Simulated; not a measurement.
AlGaN2: moving Ga off its site

AlGaN2, P-4m2, a = 3.141 Å, c = 4.424 Å (as given, not relaxed at this level: -5.0 GPa, forces to 0.20 eV/Å). The structure is a Materials Project entry; whether it is the stable form wasn't checked. The program: LDA, PAW, 420 eV, Γ-centred 8×8×6 mesh on 4 atoms, Gaussian smearing 0.05 eV; no spin polarisation.

```
CELL_PARAMETERS angstrom
3.14088 0.00000 0.00000
0.00000 3.14088 0.00000
0.00000 0.00000 4.42384
ATOMIC_POSITIONS crystal
Al 0.50000 0.50000 0.50000
Ga 0.00000 0.00000 0.00000
N 0.50000 0.00000 0.73826
N 0.00000 0.50000 0.26174
```

Atom 2 (Ga) moves by x along the unit vector (0.000, 1.000, 0.000), with its periodic images; all else is held. y is the free energy of the cell over the start, F the force along the path summed over the moved atoms. Symmetry makes y even in x.

```tsv
x (Å)	y (meV)	F (eV/Å)
-0.3000	603.5	4.27
-0.1500	143.7	1.95
0.0000	0.0	0.00
0.0375	8.8	-0.47
0.0750	35.5	-0.95
0.1125	?	?
0.1875	226.7	-2.48
0.2250	330.2	-3.04
0.2625	455.3	-3.64
```

Q: Fit y = c2 x² + c4 x⁴ to the energies of the other rows, give the force constant, and predict energy and force of the missing row.

A: Least squares on the rows shown. y = 6284.3 x² + 4683.9 x⁴. The force constant is 2 c2 = 12.6 eV/Å², for the cell as given, at -5.0 GPa (for all images moving together, not for a lone atom). The force −dy/dx at the missing row is -1.44 eV/Å (computed -1.44). At x = 0.1125 the fit asked for gives 80.3 meV. The run gave 80.3 meV, the same to the digits shown.

Cost: 9 of the runs behind this (LDA single point; inputs of 4 atoms) took 13 to 21 s of wall time each (median 15 s), on one thread of Intel Xeon at 2.5 GHz (Skylake/Cascade Lake). Launch command: `dft run input.yaml --threads 1 --pin off --max-ram 2560MiB --backend cpu --events-out ev --progress --plain --runs-dir out`. The hosts were shared with other jobs. The program was a development build.
